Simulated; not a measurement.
ThTe: relaxation of cell and atoms

These are results of DFT, PBE, all-electron LAPW, scalar-relativistic, not measurements.

Command: `dft run input.yaml --threads 1 --pin off --max-ram 2048MiB --backend cpu --events-out ev --progress --plain --runs-dir out` The run took about 44 s on 1 thread of a shared machine.

```yaml
crystal:
  lattice:
    - [3.93773261, 0.0, 0.0]
    - [0.0, 3.93773261, 0.0]
    - [0.0, 0.0, 3.93773261]
  atoms:
    - { symbol: Th, position: [0.5, 0.5, 0.5] }
    - { symbol: Te, position: [0.0, 0.0, 0.0] }
kpoints:
  mp_grid: { grid: [9, 9, 9] }
scf:
  occupations: { method: fermi_dirac, width: 0.05 }
hamiltonian:
  xc: pbe
  pseudopotentials: { kind: all_electron, lapw: { basis_error: 0.001 } }
output:
  forces: true
  stress: true
relax:
  f_tol: 0.005
  max_steps: 80
  cell: {}
```

No spin–orbit coupling, which matters for the heavy atoms here.

The cell comes from COD entry 1539714, which wasn't checked; take it as a given geometry. The listed cell was then made from it by scaling, straining or moving an atom.

Each frame lists the cell vectors (Å), then Cartesian positions (Å); symmetry keeps all forces zero. Free energies count from the first step, -904189.2884 eV.

The walk took 5 evaluations in all; steps that aren't listed are left out.

Step 1: E = 0.0 meV, P = -4.71 GPa

```
cell 3.9377 0.0000 0.0000 0.0000 3.9377 0.0000 0.0000 0.0000 3.9377
Th    1.9689    1.9689    1.9689
Te    0.0000    0.0000    0.0000
```

Step 2: E = -15.5 meV, P = 4.99 GPa

```
cell 3.7872 0.0000 0.0000 0.0000 3.7872 0.0000 0.0000 0.0000 3.7872
Th    1.8936    1.8936    1.8936
Te    0.0000    0.0000    0.0000
```

Step 3: E = -58.6 meV, P = -0.48 GPa

```
cell 3.8618 0.0000 0.0000 0.0000 3.8618 0.0000 0.0000 0.0000 3.8618
Th    1.9309    1.9309    1.9309
Te    0.0000    0.0000    0.0000
```

(1) How does the relaxation end?

Results:

(1) It converges, with a = 3.855 Å, b = 3.855 Å, c = 3.855 Å, α = 90.00°, β = 90.00°, γ = 90.00° (conventional cell, space group Pm-3m). The last solve (on a basis chosen afresh for the final cell, so its energy is not quite comparable) gives E = -59.2 meV, P = -0.01 GPa:
```
cell 3.8545 0.0000 0.0000 0.0000 3.8545 0.0000 0.0000 0.0000 3.8545
Th    1.9273    1.9273    1.9273
Te    0.0000    0.0000    0.0000
```
